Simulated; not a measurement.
Spin-resolved density of states of MnAu (P4/mmm)

Geometry: a structure from the Materials Project; nothing is relaxed.

Settings: PBE, 10×10×10 k mesh, Fermi–Dirac smearing of 0.03 eV. LAPW is all-electron LAPW. Site moments are integrated in spheres about the atoms.

The run was typed so:

```yaml
crystal:
  lattice:
    - [3.188725, 0.0, 0.0]
    - [0.0, 3.188725, 0.0]
    - [0.0, 0.0, 3.309863]
  atoms:
    - { symbol: Mn, position: [0.5, 0.5, 0.5], spin: 4.0 }
    - { symbol: Au, position: [0.0, 0.0, 0.0] }
magnetization:
  spin_polarized: true
kpoints:
  mp_grid: { grid: [10, 10, 10] }
scf:
  occupations: { method: fermi_dirac, width: 0.03 }
  lower_state_search: "off"
hamiltonian:
  xc: pbe
  pseudopotentials: { kind: all_electron, lapw: { basis_error: 0.001 } }
output:
  forces: true
  stress: true
  eigenvalues: false
  populations: true
  dos: { projected: true, de: 0.1, e_range: [-8, 5] }
```

Command: `dft run input.yaml --threads 1 --pin off --max-ram 3072MiB --backend cpu --events-out ev --progress --plain --runs-dir out`

Problem. Give the density of states by spin, smoothed by a Gaussian of 0.15 eV.

Solution. 
```csv
E − E_F (eV),majority (states/eV/cell),minority (states/eV/cell)
-7.00,0.26,0.20
-6.60,0.64,0.32
-6.20,1.18,0.67
-5.80,1.67,1.36
-5.40,2.33,2.12
-5.00,2.33,2.14
-4.60,2.47,2.28
-4.20,1.65,2.60
-3.80,1.01,1.19
-3.40,0.68,0.65
-3.00,1.21,0.40
-2.60,4.29,0.32
-2.20,3.41,0.31
-1.80,2.19,0.30
-1.40,0.66,0.29
-1.00,0.36,0.55
-0.60,0.36,0.67
-0.20,0.35,0.70
0.20,0.33,1.10
0.60,0.31,1.99
1.00,0.29,2.12
1.40,0.27,1.73
1.80,0.25,2.27
2.20,0.23,0.72
2.60,0.22,0.80
3.00,0.24,0.57
3.40,0.26,0.47
3.80,0.28,0.29
4.20,0.33,0.26
```
Site moments (μB): Mn1 4.06, Au2 0.08. Cell moment 4.19 μB.

Problem. How large is the spin polarisation of the states at the Fermi level?

Solution. (N↑ − N↓)/(N↑ + N↓) = -37 %, from 0.34 and 0.74 states/eV; these are averaged over the run's smearing, not the smoothing of the table, and they move with the mesh.

Löwdin populations of d and f shells (filled inner shells left out):

| shell | up | down |
| --- | --- | --- |
| Mn1 3d | 4.87 | 0.71 |
| Au2 5d | 4.91 | 4.78 |

The runs typed with the search for lower states off end where their start leads. Spin–orbit coupling is left out although heavy atoms are present. The magnetic state is the one that this cell and start allow. It needn't be the compound's measured order, which may need a larger cell or be absent.

Timing: the run behind this (2 atoms in its input) needed 2.1 min of wall time on one thread of Arm Neoverse V1, with a peak memory of 0.85 GiB. The host was shared with other jobs. The program was a development build.
